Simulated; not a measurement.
YSi₂Pd₂ (I4/mmm): electronic heat capacity and spin susceptibility from the density of states

Theory: DFT PBEsol, scalar-relativistic, plane waves, PAW.

Settings: cutoff 420 eV, Γ-centred mesh 12×12×12 on the computed 5-atom cell, Gaussian smearing of 0.10 eV; no spin polarisation.

Relaxed cell: I4/mmm, a = 4.098 Å, b = 4.098 Å, c = 9.901 Å, α = 90.00°, β = 90.00°, γ = 90.00°, 5 atoms in the primitive cell. Whether it is the stable form of this composition wasn't checked.

The density of states at the Fermi level is 2.327 states/eV in the cell of 5 atoms (1 formula unit; both spins, tetrahedra on a 18×18×18 mesh). Averaged over bins of 0.1 eV the density runs from 1.9 to 3.7 states/eV within 0.2 eV of the Fermi level, so the figure hangs on the exact place of that level.

What Sommerfeld coefficient and Pauli susceptibility does this give?

Per formula unit N(E_F) = 2.327 states/eV. γ = (π²/3) k_B² N(E_F) N_A = 2.357 mJ/(mol K²) per state/eV, so γ = 5.5 mJ/(mol K²), a mole of formula units. χ_P = μ_B² N(E_F) N_A = 3.23×10⁻⁵ emu/mol per state/eV gives 7.5×10⁻⁵ emu/mol. This is the bare band result: a measured γ of the same phase is as a rule larger by a factor 1 + λ from phonons and spin fluctuations, the spin part of χ is larger by the Stoner factor, and a measured χ also holds orbital and core terms. N(E_F) at one energy is sensitive to the mesh where the density of states has sharp peaks.

Cost: 1 run of about 2.1 core-minutes, on Arm Neoverse V2 (shared hosts).